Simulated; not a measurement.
**SCF settings and convergence: MgO**

The cell (2 atoms) is MgO as an experimental structure (space group Fm-3m). Source: COD entry 9006456; it may be a high-temperature, high-pressure or metastable form.

```
Mg O
1.0
     0.00000    2.10550    2.10550
     2.10550    0.00000    2.10550
     2.10550    2.10550    0.00000
Mg O
1 1
Direct
  0.00000 0.00000 0.00000
  0.50000 0.50000 0.50000
```

Numbers behind element symbols give the atom's place in this list.

Computed with a development build ahead of 0.2.0, DFT, r2SCAN, PAW, plane waves, scalar-relativistic.

| Item | Value |
| --- | --- |
| Plane-wave cutoff | 500 eV |
| k-point mesh | 8×8×8 (Γ-centred) |
| Occupations | Gaussian smearing, 0.05 eV |
| Spin | off |

The starting density is a sum of atomic densities corrected by a trained network, so it is already close to self-consistency.

Gaps of semilocal functionals run low against measured ones.

Launched as:
```sh
dft run input.yaml --threads 2 --pin off --max-ram 5120MiB --backend cpu --events-out ev --progress --plain --runs-dir out
```

Machine: 2 threads of Arm Neoverse V2, with other jobs on the host.

Each row changes the named settings. The search for lower states is off throughout, and rows that name a mixer don't switch to direct minimisation unless they say so. “A, then B” is a new run with the settings A changed by B. Counts include iterations that the program adds to test a close or to solve more bands, and some failed runs stop two short of their limit.

```tsv
settings	iteration limit	outcome	wall time (s)	result against the default run
default SCF settings	default	converged in 6 iterations	1.2	reference
direct minimisation	150	converged in 4 iterations	1.3	the same free energy
Anderson, β 0.02, history 8, no preconditioner	50	converged in 10 iterations	0.95	the same free energy
density-residual threshold 1e-3 eV	default	converged in 6 iterations	0.76	the same free energy, the program's other tests kept it going past the loose threshold
MSR1 mixing, preconditioner none	50	converged in 6 iterations	0.78	the same free energy
Broyden, β 0.7, history 16, no preconditioner	50	converged in 6 iterations	0.81	the same free energy
cutoff 180 eV	50	converged in 7 iterations	0.43	free energy shifted by +7131 meV/atom, so these numbers say nothing of the material, pressure 8.7 GPa against -0.8
Fermi–Dirac width 0.003 eV, no switch to direct minimisation	50	converged in 6 iterations	0.79	free energy unchanged, zero-width estimate unchanged
linear mixing, β 0.1, no preconditioner	50	not converged after 50 iterations	2.3	slow
linear mixing, β 0.1, no preconditioner, then mixing history raised to 8	50	converged in 8 iterations	0.87	the same free energy
linear mixing, β 0.1, no preconditioner, then iteration limit raised to 200	200	converged in 51 iterations	2.4	the same free energy
linear mixing, β 0.1, no preconditioner, then Kerker preconditioner added	50	not converged after 50 iterations	2.3	slow
linear mixing, β 0.7, no preconditioner	50	converged in 47 iterations	2.4	the same free energy
```

With the default settings (MSR1 mixing, preconditioner none) the run converges, with a gap of 5.64 eV on the k-mesh. At the default threshold and band count the same state takes 4 iterations at best (“direct minimisation”) and 51 at worst (“linear mixing, β 0.1, no preconditioner, then iteration limit raised to 200”). 2 of 13 runs gave no result.
